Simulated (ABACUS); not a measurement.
**SiRu in ABACUS: the effect of functional**

The system is SiRu.

```
Ru Si
1.0
     2.91612    0.00000    0.00000
     0.00000    2.91612    0.00000
     0.00000    0.00000    2.91612
Ru Si
1 1
Cartesian
  0.0000 0.0000 0.0000
  1.4581 1.4581 1.4581
```

The cell comes from a database or a generator and needn't be the stable form of this composition.

Alike in all runs:

| Property | Result |
| --- | --- |
| Program | ABACUS 3.10.1 |
| Task | single point |
| Potentials or basis | SG15 ONCV 1.2 PBE |
| Cutoff | 1143 eV |
| Density cutoff | 4572 eV |
| Basis | plane waves |
| k mesh | 6 × 6 × 6 |
| Occupations | fermi-dirac, width 0.05 eV |
| Spin | no spin polarisation |

| functional | pressure (GPa) |
| --- | --- |
| LDA | ? |
| PBEsol | 0.3 |
| TPSS | 3.3 |
| r2SCAN | 0.2 |

Question: What does the run with functional LDA give?

Answer: Pressure -2.4 GPa.

Caveats: the potentials were made for another functional, which shifts forces and pressure.

Runs at the PBE level aren't shown here.

Wall-clock times with 2 atoms in the input: LDA band structure, 3.5 s; PBEsol band structure, 3.6 s; r2SCAN band structure, 12 s; TPSS band structure, 14 s. They ran on 4 MPI ranks of Intel Xeon Platinum 8375C (Ice Lake). Each time covers all that its run computed. The hosts were shared with other jobs.
